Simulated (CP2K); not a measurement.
# SiC (Moissanite) (P6_3mc) in CP2K: notebook

Aim: see how the results for SiC (Moissanite) move with the level of theory and the settings. Levels: PBEsol+D3(BJ), PBE. Tasks: electron localisation function, atomic charges.

Everything below comes from runs of CP2K 2026.2. Logs are shortened: lines on timing, memory, paths and dates and some standing lists are left out, and cuts for length are marked.

### Step 1. The structure

It takes space group P6_3mc (No. 186, hexagonal). The conventional cell has a = 3.076 Å, b = 3.076 Å, c = 5.048 Å, α = 90.00°, β = 90.00°, γ = 120.00°. Around Si (site symmetry 3m) lie 4 C at 1.87 to 1.94 Å. C (site symmetry 3m) has 4 Si at 1.87 to 1.94 Å as nearest neighbours.

### Step 2. Electron localisation function, PBEsol+D3(BJ) (atoms moved at random, drawn with an rms of 0.05 Å)

Contents of sic_elf.inp:

```
&GLOBAL
  PROJECT sic_elf
  RUN_TYPE ENERGY_FORCE
  PRINT_LEVEL LOW
&END GLOBAL
&FORCE_EVAL
  METHOD QS
  STRESS_TENSOR ANALYTICAL
  &DFT
    BASIS_SET_FILE_NAME BASIS_MOLOPT_UZH
    POTENTIAL_FILE_NAME POTENTIAL_UZH
    &MGRID
      CUTOFF 450
      REL_CUTOFF 60
      NGRIDS 5
    &END MGRID
    &QS
      METHOD GPW
      EPS_DEFAULT 1.0E-10
    &END QS
    &KPOINTS
      SCHEME MONKHORST-PACK 10 10 5
      GAMMA_CENTERED T
      SYMMETRY T
      SYMMETRY_BACKEND SPGLIB
    &END KPOINTS
    &SCF
      SCF_GUESS ATOMIC
      EPS_SCF 1.0E-6
      MAX_SCF 100
      ADDED_MOS 14
      CHOLESKY OFF
      EPS_EIGVAL 1.0E-7
      &DIAGONALIZATION ON
        ALGORITHM STANDARD
      &END DIAGONALIZATION
      &MIXING ON
        METHOD BROYDEN_MIXING
        ALPHA 0.4
        BETA 1.5
        NBUFFER 8
      &END MIXING
      &SMEAR ON
        METHOD FERMI_DIRAC
        ELECTRONIC_TEMPERATURE 232.09
      &END SMEAR
    &END SCF
    &XC
      &XC_FUNCTIONAL
        &GGA_X_PBE_SOL
        &END GGA_X_PBE_SOL
        &GGA_C_PBE_SOL
        &END GGA_C_PBE_SOL
      &END XC_FUNCTIONAL
      &VDW_POTENTIAL
        POTENTIAL_TYPE PAIR_POTENTIAL
        &PAIR_POTENTIAL
          TYPE DFTD3(BJ)
          REFERENCE_FUNCTIONAL PBEsol
          PARAMETER_FILE_NAME dftd3.dat
          R_CUTOFF 20
        &END PAIR_POTENTIAL
      &END VDW_POTENTIAL
    &END XC
    &PRINT
      &KPOINTS ON
      &END KPOINTS
      &MULLIKEN ON
      &END MULLIKEN
      &MO ON
        ENERGIES T
        OCCUPATION_NUMBERS T
        &EACH
          QS_SCF 0
        &END EACH
        ADD_LAST NUMERIC
      &END MO
      &LOWDIN ON
      &END LOWDIN
      &HIRSHFELD ON
        SHAPE_FUNCTION DENSITY
      &END HIRSHFELD
      &E_DENSITY_CUBE ON
        STRIDE 1
      &END E_DENSITY_CUBE
      &V_HARTREE_CUBE ON
        STRIDE 1
      &END V_HARTREE_CUBE
      &ELF_CUBE ON
        STRIDE 1
      &END ELF_CUBE
    &END PRINT
  &END DFT
  &SUBSYS
    &CELL
      A 3.0760000000 0.0000000000 0.0000000000
      B -1.5380000000 2.6638941420 0.0000000000
      C 0.0000000000 0.0000000000 5.0480000000
      PERIODIC XYZ
    &END CELL
    &COORD
      SCALED
      Si  0.6617620000 0.3240020000 0.5082360000
      Si  0.3343980000 0.6606290000 0.0013330000
      C   0.6868250000 0.3392420000 0.8874670000
      C   0.3421420000 0.6690940000 0.3800230000
    &END COORD
    &KIND Si
      BASIS_SET TZVP-MOLOPT-PBE-GTH-q4
      POTENTIAL GTH-PBE-q4
    &END KIND
    &KIND C
      BASIS_SET TZVP-MOLOPT-PBE-GTH-q4
      POTENTIAL GTH-PBE-q4
    &END KIND
    &PRINT
      &ATOMIC_COORDINATES ON
      &END ATOMIC_COORDINATES
      &CELL ON
      &END CELL
      &SYMMETRY ON
      &END SYMMETRY
    &END PRINT
  &END SUBSYS
  &PRINT
    &FORCES ON
    &END FORCES
    &STRESS_TENSOR ON
    &END STRESS_TENSOR
  &END PRINT
&END FORCE_EVAL
```

Potentials or basis: POTENTIAL_UZH Si GTH-PBE-q4, C GTH-PBE-q4; TZVP-MOLOPT-PBE-GTH basis.

Launch:

```
$ OMP_NUM_THREADS=1 cp2k.psmp -i sic_elf.inp -o sic_elf.out
```

sic_elf.out:

```text

 CP2K| version string:                                       CP2K version 2026.2
 CP2K| Input file name                                               sic_elf.inp

 GLOBAL| Force Environment number                                              1
 GLOBAL| Basis set file name                                    BASIS_MOLOPT_UZH
 GLOBAL| Potential file name                                       POTENTIAL_UZH
 GLOBAL| MM Potential file name                                     MM_POTENTIAL
 GLOBAL| Coordinate file name                                      __STD_INPUT__
 GLOBAL| Method name                                                        CP2K
 GLOBAL| Project name                                                    sic_elf
 GLOBAL| Run type                                                   ENERGY_FORCE
 GLOBAL| FFT library                                                       FFTW3
[... 8 lines left out ...]
 GLOBAL| CPU model name                                                  UNKNOWN

 CELL| Volume [angstrom^3]:                                            41.364011
 CELL| Vector a [angstrom]:       3.076     0.000     0.000   |a| =     3.076000
 CELL| Vector b [angstrom]:      -1.538     2.664     0.000   |b| =     3.076000
 CELL| Vector c [angstrom]:       0.000     0.000     5.048   |c| =     5.048000
 CELL| Angle (b,c), alpha [degree]:                                    90.000000
 CELL| Angle (a,c), beta  [degree]:                                    90.000000
 CELL| Angle (a,b), gamma [degree]:                                   120.000000
 CELL| Numerically orthorhombic:                                              NO
 CELL| Periodicity                                                           XYZ

 CELL_REF| Volume [angstrom^3]:                                        41.364011
 CELL_REF| Vector a [angstrom     3.076     0.000     0.000   |a| =     3.076000
 CELL_REF| Vector b [angstrom    -1.538     2.664     0.000   |b| =     3.076000
 CELL_REF| Vector c [angstrom     0.000     0.000     5.048   |c| =     5.048000
 CELL_REF| Angle (b,c), alpha [degree]:                                90.000000
 CELL_REF| Angle (a,c), beta  [degree]:                                90.000000
 CELL_REF| Angle (a,b), gamma [degree]:                               120.000000
 CELL_REF| Numerically orthorhombic:                                          NO
 CELL_REF| Periodicity                                                       XYZ
[... 10 lines left out ...]

  Total number of            - Atomic kinds:                                   2
                             - Atoms:                                          4
                             - Shell sets:                                     4
                             - Shells:                                        28
                             - Primitive Cartesian functions:                 18
                             - Cartesian basis functions:                     72
                             - Spherical basis functions:                     68

  Maximum angular momentum of- Orbital basis functions:                        2
                             - Local part of the GTH pseudopotential:          2
                             - Non-local part of the GTH pseudopotential:      2

 MODULE QUICKSTEP: ATOMIC COORDINATES IN ANGSTROM

   Atom Kind Element         X             Y             Z       Z(eff)     Mass
      1    1 Si   14      1.537265      0.863107      2.565575   4.0000  28.0855
      2    1 Si   14      0.012561      1.759846      0.006729   4.0000  28.0855
      3    2 C     6      1.590920      0.903705      4.479933   4.0000  12.0107
      4    2 C     6      0.023362      1.782396      1.918356   4.0000  12.0107

 Crystal Symmetry Information
       International Symbol:                                                  P1
       Point Group Symbol:                                                     1
       Schoenflies Symbol:                                                  C1^1
       Number of Symmetry Operations:                                          1

 SCF PARAMETERS         Density guess:                                    ATOMIC
                        --------------------------------------------------------
                        max_scf:                                             100
                        max_scf_history:                                       0
                        max_diis:                                              4
[... 5 lines left out ...]
                        --------------------------------------------------------
                        level_shift [a.u.]:                             0.000000
                        added MOs                                        14    0
                        --------------------------------------------------------
                        Mixing method:                            BROYDEN_MIXING
                                                charge density mixing in g-space
                        --------------------------------------------------------
                        Smear method:                                FERMI_DIRAC
[... 71 lines left out ...]
 SCF WAVEFUNCTION OPTIMIZATION

  Step     Update method      Time    Convergence         Total energy    Change
  ------------------------------------------------------------------------------
     1 NoMix/Diag. 0.40E+00    6.2     0.80440475       -19.7604163556 -1.98E+01
     2 Broy./Diag. 0.40E+00    5.3     0.10763053       -17.9151091326  1.85E+00
     3 Broy./Diag. 0.40E+00    5.3     0.12651202       -18.7896513186 -8.75E-01
     4 Broy./Diag. 0.40E+00    5.3     0.01429343       -19.2625633501 -4.73E-01
     5 Broy./Diag. 0.40E+00    5.4     0.00542946       -19.2417564712  2.08E-02
     6 Broy./Diag. 0.40E+00    5.3     0.00217425       -19.2646412260 -2.29E-02
     7 Broy./Diag. 0.40E+00    5.4     0.00052032       -19.2784517720 -1.38E-02
     8 Broy./Diag. 0.40E+00    5.3     0.00061658       -19.2843791295 -5.93E-03
     9 Broy./Diag. 0.40E+00    5.4     0.00007925       -19.2852142028 -8.35E-04
    10 Broy./Diag. 0.40E+00    5.3     0.00013239       -19.2850347389  1.79E-04
    11 Broy./Diag. 0.40E+00    5.4     0.00005005       -19.2847543231  2.80E-04
    12 Broy./Diag. 0.40E+00    5.3     0.00001775       -19.2846585893  9.57E-05
    13 Broy./Diag. 0.40E+00    5.3     0.00001239       -19.2846428126  1.58E-05
    14 Broy./Diag. 0.40E+00    5.3     0.00000201       -19.2846484733 -5.66E-06
    15 Broy./Diag. 0.40E+00    5.3     0.00000119       -19.2846565900 -8.12E-06
    16 Broy./Diag. 0.40E+00    5.4     0.00000022       -19.2846607290 -4.14E-06

  *** SCF run converged in    16 steps ***

  Electronic density on regular grids:        -15.9999999997        0.0000000003
  Core density on regular grids:               15.9999999978       -0.0000000022
  Total charge density on r-space grids:       -0.0000000019
  Total charge density g-space grids:          -0.0000000019

  Overlap energy of the core charge distribution:               0.00000000650446
  Self energy of the core charge distribution:                -47.18022873849080
  Core Hamiltonian energy:                                     12.88437252248272
  Hartree energy:                                              21.09439240920263
  Exchange-correlation energy:                                 -6.04761315176102
  Dispersion energy:                                           -0.03558377693859
  Electronic entropic energy:                                  -0.00000000000000
  Fermi energy:                                                 0.35861790874580

  Total energy:                                               -19.28466072900061
  Total energy (extrapolated to T->0):                        -19.28466072900061

 MO| EIGENVALUES AND OCCUPATION NUMBERS FOR K POINT 1
 MO|
 MO|  Index      Eigenvalue [a.u.]        Eigenvalue [eV]             Occupation
 MO|      1              -0.117156              -3.187984               2.000000
 MO|      2              -0.096867              -2.635896               2.000000
 MO|      3              -0.000176              -0.004802               2.000000
 MO|      4               0.019638               0.534382               2.000000
 MO|      5               0.108316               2.947439               2.000000
 MO|      6               0.142448               3.876207               2.000000
[... 391 lines left out ...]
 MO|     21               1.079889              29.385270               0.000000
 MO|     22               1.136301              30.920334               0.000000
 MO| Sum:                                                              16.000000
 MO| E(Fermi):            0.358618 a.u.          9.758490 eV
 MO| Band gap:            0.227044 a.u.          6.178170 eV

 [... the levels of further k-points ...]

 The electron density is written in Cube    file format to the file:

 sic_elf-ELECTRON_DENSITY-1_0.cube

 !-----------------------------------------------------------------------------!
                     Mulliken Population Analysis

 #  Atom  Element  Kind  Atomic population                           Net charge
       1     Si       1          3.533986                              0.466014
       2     Si       1          3.525803                              0.474197
       3     C        2          4.467234                             -0.467234
       4     C        2          4.472977                             -0.472977
 # Total charge                             16.000000                  0.000000

 !-----------------------------------------------------------------------------!

 !-----------------------------------------------------------------------------!
                           Hirshfeld Charges

  #Atom  Element  Kind  Ref Charge     Population                    Net charge
      1       Si     1       4.000          3.713                         0.287
      2       Si     1       4.000          3.704                         0.296
      3       C      2       4.000          4.291                        -0.291
      4       C      2       4.000          4.291                        -0.291

  Total Charge                                                           -0.000
 !-----------------------------------------------------------------------------!

 LOWDIN POPULATION ANALYSIS

 #  Atom  Element  Kind  Atomic population                           Net charge
       1     Si       1          3.762779                              0.237221
       2     Si       1          3.775996                              0.224004
       3     C        2          4.227036                             -0.227036
       4     C        2          4.234189                             -0.234189
 # Total charge                             16.000000                 -0.000000

               ----- ELF is computed on the real space grid -----

 ELF is written in Cube    file format to the file:

 sic_elf-ELF_S1-1_0.cube

 ENERGY| Total FORCE_EVAL ( QS ) energy [hartree]            -19.284660866512258

 FORCES| Atomic forces [hartree/bohr]
 FORCES|   Atom     x               y               z               |f|
 FORCES|      1  9.67138722E-03  1.24039006E-02 -6.39743377E-03   1.69799777E-02
 FORCES|      2  1.70612701E-02  1.31898386E-02  1.87725403E-02   2.85913807E-02
 FORCES|      3 -1.91594260E-02 -1.41546783E-02 -1.75103784E-02   2.95643683E-02
 FORCES|      4 -7.57039563E-03 -1.14371226E-02  5.12968163E-03   1.46435070E-02
 FORCES| Sum     2.83568430E-06  1.93841654E-06 -5.59028845E-06
 FORCES| Total atomic force                                       6.56124143E-06

 STRESS| Analytical stress tensor [bar]
 STRESS|                        x                   y                   z
 STRESS|      x       -2.83414446030E+03   1.16060022814E+04   1.59566293670E+04
 STRESS|      y        1.16060022814E+04  -9.73969967163E+03   1.54196627847E+04
 STRESS|      z        1.59566293670E+04   1.54196627847E+04  -2.90044209310E+04
 STRESS| 1/3 Trace                                            -1.38594216876E+04
 STRESS| Determinant                                           1.19711896228E+13

 STRESS| Eigenvectors and eigenvalues of the analytical stress tensor [bar]
 STRESS|                        1                   2                   3
 STRESS| Eigenvalues  -3.99556250455E+04  -1.81396310223E+04   1.65169910049E+04
 STRESS|      x          -0.274947298805     -0.659685280920      0.699442144153
 STRESS|      y          -0.351146220283      0.746124638592      0.565680435995
 STRESS|      z           0.895042074352      0.090074157362      0.436790946924
```

Wall time 1.7 min (1 thread of Arm Neoverse V2, shared host); peak memory 0.42 GiB.

Results:

```yaml
Free_energy: -524.7623 eV
Pressure: -1.4 GPa
Largest_force: 1.520 eV/Å
Band_gap_on_the_k_mesh: 2.25 eV, indirect (least direct gap 3.93 eV)
Mulliken_charges: Si +0.47; C -0.47 e
Hirshfeld_charges: Si +0.29, +0.30; C -0.29 e
```

Forces in eV/Å, atoms in the order of the input:
```
Si   0.497  0.638 -0.329
Si   0.877  0.678  0.965
C   -0.985 -0.728 -0.900
C   -0.389 -0.588  0.264
```

Levels at points of the mesh, in eV from the valence-band top:
| k point | band 5 | band 6 | band 7 | band 8 | band 9 | band 10 | band 11 | band 12 |
| --- | --- | --- | --- | --- | --- | --- | --- | --- |
| (0.00, 0.00, 0.00) | -1.45 | -0.25 | -0.15 | 0.00 | 4.79 | 6.40 | 6.54 | 6.56 |
| (0.00, 0.50, 0.00) | -5.59 | -3.54 | -3.41 | -1.34 | 2.59 | 4.13 | 6.99 | 7.23 |
| (0.50, 0.00, 0.00) | -5.55 | -3.50 | -3.48 | -1.35 | 2.60 | 4.27 | 7.06 | 7.23 |
| (0.50, 0.50, 0.00) | -5.61 | -3.54 | -3.38 | -1.36 | 2.58 | 4.07 | 6.95 | 7.24 |

Caveat: Mulliken charges move with the basis; the potentials were made for another functional, which shifts forces and pressure; an odd mesh through Γ misses points on the zone boundary, where band edges often lie; the basis of atomic orbitals isn't converged, which shifts pressures, moduli and gaps.

(Continued in part 2 of 2.)
